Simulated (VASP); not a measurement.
Input of a VASP 6.6.1 run:

The input INCAR:

```
SYSTEM = BaO
PREC = Accurate
ENCUT = 450
EDIFF = 1E-6
ISMEAR = 0
SIGMA = 0.02
LREAL = .False.
LASPH = .True.
NELM = 80
ALGO = Normal
ISIF = 2
LWAVE = .False.
LCHARG = .False.
GGA = PE
NBANDS = 15
```

Contents of KPOINTS:

```
regular mesh
0
Gamma
  5 5 5
  0 0 0
```

File POSCAR:

```
BaO
1.0
    0.0000000000      2.7500000000      2.7500000000
    2.7500000000      0.0000000000      2.7500000000
    2.7500000000      2.7500000000      0.0000000000
Ba O
1 1
Direct
    0.0000000000      0.0000000000      0.0000000000
    0.5000000000      0.5000000000      0.5000000000
```

Potentials or basis: VASP PAW PBE potentials, release 64 (Ba_sv_GW, O_GW).

Launch:

```bash
$ cat potpaw_PBE.64/Ba_sv_GW/POTCAR potpaw_PBE.64/O_GW/POTCAR > POTCAR
$ mpirun -np 1 vasp_std > vasp.out
```

(1) Estimate the band gap on the k mesh.

Answers

(1) 2.23 eV, indirect (least direct gap 2.43 eV).

Caveat: spin-orbit coupling is left out, which moves the levels of the heavy elements; an odd mesh through Γ misses points on the zone boundary, where band edges often lie.

The PBE single point behind this (2 atoms in its input) took 14 s (wall time) on one MPI rank of Intel Xeon Platinum 8488C (Sapphire Rapids). The host was shared, so the time is rough.
